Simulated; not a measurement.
Na$_{2}$H$_{4}$Pt, settings compared

The input file (plane waves):

```yaml
crystal:
  lattice:
    - [-2.655011, 2.655011, 3.425821]
    - [2.655011, -2.655011, 3.425821]
    - [2.655011, 2.655011, -3.425821]
  atoms:
    - { symbol: H, position: [0.214, 0.214, 0.428] }
    - { symbol: H, position: [0.214, 0.786, 0.0] }
    - { symbol: H, position: [0.786, 0.786, 0.572] }
    - { symbol: H, position: [0.786, 0.214, 0.0] }
    - { symbol: Pt, position: [0.0, 0.0, 0.0] }
    - { symbol: Na, position: [0.75, 0.25, 0.5] }
    - { symbol: Na, position: [0.25, 0.75, 0.5] }
  symmetry: { tolerance: 0.0003 }
kpoints:
  mp_grid: { grid: [5, 5, 5], shift: [0, 0, 0] }
magnetization:
  spin_polarized: false
scf:
  occupations: { method: methfessel_paxton, width: 0.0129 }
hamiltonian:
  pseudopotentials: { kind: paw }
  xc: pbe
basis:
  ecutwfc: 420
output:
  forces: true
  stress: true
  eigenvalues: true
relax:
  max_steps: 40
  cell: {}
```

Launch command:

```bash
dft run input.yaml --threads 1 --pin off --max-ram 2560MiB --backend cpu --events-out ev --progress --plain --runs-dir out
```

Origin of the cell: a database entry, scaled a little.

Output of this run (shortened):

```
Pseudopotentials: kind: paw
Pseudopotential: H, paw, valence charge 1, recommended cutoff 420 eV (normal), H.paw
Pseudopotential: Pt, paw, valence charge 18, recommended cutoff 420 eV (normal), Pt.paw
Pseudopotential: Na, paw, valence charge 9, recommended cutoff 420 eV (normal), Na.paw
Functional definition: PBE
  exchange = pbe_x(kappa = kappa, mu = beta*pi^2/3)
  correlation = pbe_c(beta = beta)
Crystal: 7 atoms, lattice volume = 96.596 Å³
Basis set: ecut = 420 eV, 1915 PW (Γ), exchange–correlation on 72×72×72 points (8 copies of the dense FFT grid, shifted against one another)
Bands: 27, of which v1, the nominal top of the filled ones, is band 20 counted from 1 (19 counted from 0)
Symmetry: 16 space group operations
Space group: I4/mmm (ITA 139), of the structure as read, at distance tolerance 1.4e-3 Å
[… 7 lines left out …]
Initial density: superposition of atomic densities (neutral atoms: chi_scale 0, normalization atom), corrected by the library's trained network
Functional: x = pbe(κ = 0.804, μ = 0.219515), c = pbe(β = 0.066725)
SCF iter   1: F=—  HF=-15561.850478 eV  Δρ=7.42e-4  dr2=3.52e-4
SCF iter   2: F=—  HF=-15561.852331 eV  S|Δr|=    0.00e0  Δρ=4.79e-4  dr2=1.90e-4  defer=43
SCF iter   3: F=—  HF=-15561.852392 eV  S|Δr|=    0.00e0  Δρ=2.74e-4  dr2=2.44e-5  defer=43
SCF iter   4: F=—  HF=-15561.852537 eV  S|Δr|=    0.00e0  Δρ=1.02e-4  dr2=2.76e-6  defer=43
SCF iter   5: F=—  HF=-15561.852560 eV  S|Δr|=    0.00e0  Δρ=1.75e-5  dr2=1.86e-7  defer=43
SCF iter   6: F=-15561.852560 eV  HF=-15561.852560 eV  S|Δr|=    0.00e0  Δρ=3.67e-6  dr2=7.35e-9
relax step   1: F+E_penalty+E_count = -15561.852560 eV  Δ(F+E_penalty+E_count) = +0.000e0 eV  max|allowed force component| = 6.054e-1 eV/Å  Δτ_max = 0.0000 Å  P = +2.232 GPa  Ω = 96.596 Å³  ( […]
relax step   2: F+E_penalty+E_count = -15561.939319 eV  Δ(F+E_penalty+E_count) = -8.676e-2 eV  max|allowed force component| = 1.023e-1 eV/Å  Δτ_max = 0.0717 Å  P = -0.421 GPa  Ω = 93.435 Å³ […]
relax step   3: F+E_penalty+E_count = -15561.942002 eV  Δ(F+E_penalty+E_count) = -2.683e-3 eV  max|allowed force component| = 1.350e-2 eV/Å  Δτ_max = 0.0112 Å  P = -0.059 GPa  Ω = 93.771 Å³ […]
relax step   4: F+E_penalty+E_count = -15561.942042 eV  Δ(F+E_penalty+E_count) = -4.021e-5 eV  max|allowed force component| = 4.295e-4 eV/Å  Δτ_max = 0.0022 Å  P = +0.001 GPa  Ω = 93.809 Å³ […]
relax step   5: F+E_penalty+E_count = -15561.940405 eV  Δ(F+E_penalty+E_count) = +1.638e-3 eV  max|allowed force component| = 6.626e-4 eV/Å  Δτ_max = 0.0000 Å  P = -0.009 GPa  Ω = 93.809 Å³  stress off target by 2.01e-2 GPa […]
SCF 5 converged in 5 iterations: F = -15561.940405 eV  dr2 = 6.05e-11
basis re-selected at this cell: Δ(F+E_penalty+E_count) = +1.638e-3 eV, ΔP = -0.010 GPa vs the last step (what re-selecting the basis moved, of the pressure what is left beyond the Pulay corre […]
SCF converged after 5 iterations
Stability not checked: this state was not tested for a lower state beside it, because cold or Methfessel-Paxton smearing, or corrected tetrahedra, fill the levels in a way that the test cannot read (fill_not_monotonic; […]
Free energy (F): -15561.940405 eV
Harris-Foulkes:  -15561.940405 eV  (|F-HF|=2.75e-10)
Internal energy: -15561.940405 eV  (E = F + TS)
E sigma→0 (E₀):  -15561.940405 eV
Fermi energy:    3.987945 eV
--- Per-component energies (eV) ---
  E_band       = -877.273810
  E_kinetic    = 935.195195
  E_local      = -5718.124269  (includes V_loc(G=0)·N_el)
  E_nonlocal   = 433.325357
  E_hartree    = 2147.180584
  E_xc         = -377.264224
  E_vxc        = -451.346359  (∫ρ·V_xc dr)
  E_paw        = -9981.929251  (= ΣΔE_a)
  E_vpaw       = -370.679806  (= ΣTr[D̂ρ^β])
  E_aug_tail   = -0.005171  (compensation charges beyond the density's cutoff)
  E_ewald      = -3000.318625
  E_smearing   = -0.000000  (= −TS)
  Σ components = -15561.940405   (vs F -15561.940405, Δ=0.00e0)
--- Forces (eV/Å), atoms counted from 1 ---
  atom   1  H      0.000663     0.000663    -0.000000
  atom   2  H     -0.000663     0.000663     0.000000
  atom   3  H     -0.000663    -0.000663     0.000000
  atom   4  H      0.000663    -0.000663     0.000000
  atom   5  Pt    -0.000000     0.000000    -0.000000
  atom   6  Na     0.000000     0.000000     0.000000
  atom   7  Na     0.000000    -0.000000     0.000000
  max |Σ_I F_I| component: 9.76e-19 eV/Å
--- Stress (GPa, compression-positive) ---
       -0.004163      -0.000000      -0.000000
       -0.000000      -0.004163       0.000000
        0.000000      -0.000000      -0.020141
  P = ⅓ Tr σ = -0.0095 GPa (-0.095 kbar)
--- Relaxed structure (4 steps of the walk, 4 accepted, 1 SCFs on fresh bases) ---
  F+E_penalty+E_count = -15561.940405 eV   max|allowed force component| = 6.626e-4 eV/Å   (the final SCF, on the basis selected at the relaxed cell)
  cell:  # Å, volume = 93.8086 Å³
    - [-2.639238, 2.639238, 3.366862]
    - [2.639238, -2.639238, 3.366862]
    - [2.639238, 2.639238, -3.366862]
  atoms:
    - { symbol: H, position: [0.221760, 0.221760, 0.443520] }
    - { symbol: H, position: [0.221760, 0.778240, 0.0] }
    - { symbol: H, position: [0.778240, 0.778240, 0.556480] }
    - { symbol: H, position: [0.778240, 0.221760, 0.0] }
    - { symbol: Pt, position: [6.008e-19, -1.925e-19, 4.083e-19] }
    - { symbol: Na, position: [0.75, 0.25, 0.5] }
    - { symbol: Na, position: [0.25, 0.75, 0.5] }
```

The same input was run again with these changes:

1. `kpoints.mp_grid.shift` [0, 0, 0] → [0.5, 0.5, 0.5]; `hamiltonian.xc` pbe → r2scan
2. `basis.ecutrho_ratio` default → 8; `scf.mixing.preconditioner` default → kerker
3. `hamiltonian.hubbard` default → { sites: [{ species: Pt, l: d, u_eff: 2.0 }], double_counting: fll }; typed moments: none
4. `scf.mixing.algorithm` default → msr1; `scf.mixing.beta` default → 0.2; `scf.mixing.ndim` default → 8

| run | end | SCF iterations | volume (Å³/atom) | max force component (eV/Å) | moment (μB) | ΔE(σ→0) (meV/atom) |
| --- | --- | --- | --- | --- | --- | --- |
| base | converged | 27 | 13.40 | 0.001 | – | 0 |
| 1 | converged | 29 | 12.86 | 0.001 | – | – |
| 2 | converged | 29 | 13.40 | 0.001 | – | 0.00 |
| 3 | converged | 31 | 13.40 | 0.001 | – | – |
| 4 | converged | 30 | 13.40 | 0.001 | – | 0.00 |

Energies are compared only where functional, datasets, charge and starting cell are the same.

Caveats of the base run: no spin-orbit coupling, though heavy elements are present; the relaxation held the start's symmetry, so the end may be a saddle point.

Run 1: the cutoff lies below the datasets' advice.

The base run took 14 s on 1 thread of Arm Neoverse V1, with other jobs on the host, peak memory 0.37 GiB, from the program's own first density.
